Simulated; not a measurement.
Debugging a dry run that shows the plan of Ag2S, space group Fm-3m (the DFT code, driven from Python).

Script `plan_ag2s.py`:
```python
"""Dry run for Ag2S: grids, bands and k-points."""

from dataclasses import dataclass

import dft as az


@dataclass(frozen=True)
class RunConfig:
    ecut: int = 550
    kgrid: tuple[int, ...] = (4, 4, 4)
    kspacing: float = 0.3


opts = RunConfig()

lattice = az.Lattice.of(
    (0.0, 3.123988, 3.123988),
    (3.123988, 0.0, 3.123988),
    (3.123988, 3.123988, 0.0),
)
sites = [
    ("Ag", (0.75, 0.75, 0.75)),
    ("Ag", (0.25, 0.25, 0.25)),
    ("S", (0.0, 0.0, 0.0)),
]
xtal = az.Crystal(lattice=lattice)
for symbol, position in sites:
    xtal = xtal.atom(symbol, position)

job = (
    xtal.calculation()
    .basis(opts.ecut)
    .kpoints(*opts.kgrid, spacing=opts.kspacing)  # the mesh must be finer for metals
    .occupations(az.OccupationsMethod.FIXED)  # whole-number filling, right only where there is a gap
    .functional(az.Functional.LDA)
)
session = job.session()
print("features:", ", ".join(session.active_features))
print("SCF threshold (eV):", session.dr2_threshold)
planned = session.plan(dry_run=True)
told = planned.describe()
for name in ("ecut_ev", "ecutrho_ev", "n_bands", "nominal_top_band", "n_pw_range", "fft_dense", "fft_smooth", "n_sym_ops", "cell_volume_ang3"):
    print(f"{name:18s} {told[name]}")
print("irreducible k-points and weights")
for k, weight in zip(told.kpoints_frac, told.kweights):
    print(f"  {k[0]:8.4f} {k[1]:8.4f} {k[2]:8.4f}  {weight:.5f}")
```

```console
$ python plan_ag2s.py
Traceback (most recent call last):
  File "plan_ag2s.py", line 32, in <module>
    xtal.calculation()
    ~~~~~~~~~~~~~~~~~~
    .basis(opts.ecut)
    ~~~~~~~~~~~~~~~~~
    .kpoints(*opts.kgrid, spacing=opts.kspacing)  # the mesh must be finer for metals
    ~~~~~~~~^^^^^^^^^^^^^^^^^^^^^^^^^^^^^^^^^^^^
  ...
dft.errors.InputError: .kpoints(mesh=…, spacing=…): a call gives one of these, and each replaces what the others stated  [kpoints.mp_grid]
```
(Library frames cut from the traceback.)

Why does it end like this?

The fault: mesh divisions and a spacing exclude each other. Mended:

```diff
--- before
+++ after
@@ -10,4 +10,3 @@
     ecut: int = 550
-    kgrid: tuple[int, ...] = (4, 4, 4)
-    kspacing: float = 0.3
+    kmesh: tuple[int, ...] = (5, 5, 5)
 
@@ -33,3 +32,3 @@
     .basis(opts.ecut)
-    .kpoints(*opts.kgrid, spacing=opts.kspacing)  # the mesh must be finer for metals
+    .kpoints(mesh=opts.kmesh)  # the mesh must be finer for metals
     .occupations(az.OccupationsMethod.FIXED)  # whole-number filling, right only where there is a gap
```

After the fix:

Output of `python plan_ag2s.py`:
```text
features: AnyPaw, Paw, LdaXc, StepOccupations
SCF threshold (eV): 1e-07
ecut_ev            550.0
ecutrho_ev         2200.0
n_bands            27
nominal_top_band   22
n_pw_range         [1756, 1807]
fft_dense          [36, 36, 36]
fft_smooth         [36, 36, 36]
n_sym_ops          48
cell_volume_ang3   60.97587857562714
irreducible k-points and weights
    0.0000   0.0000   0.0000  0.00800
    0.0000   0.0000   0.2000  0.06400
    0.0000   0.0000   0.4000  0.06400
    0.0000   0.2000   0.2000  0.04800
    0.0000   0.2000   0.4000  0.19200
    0.0000   0.2000  -0.4000  0.19200
    0.0000   0.2000  -0.2000  0.09600
    0.0000   0.4000   0.4000  0.04800
    0.0000   0.4000  -0.4000  0.09600
    0.2000   0.4000  -0.4000  0.19200
```

The structure comes from a database and needn't be a stable phase.
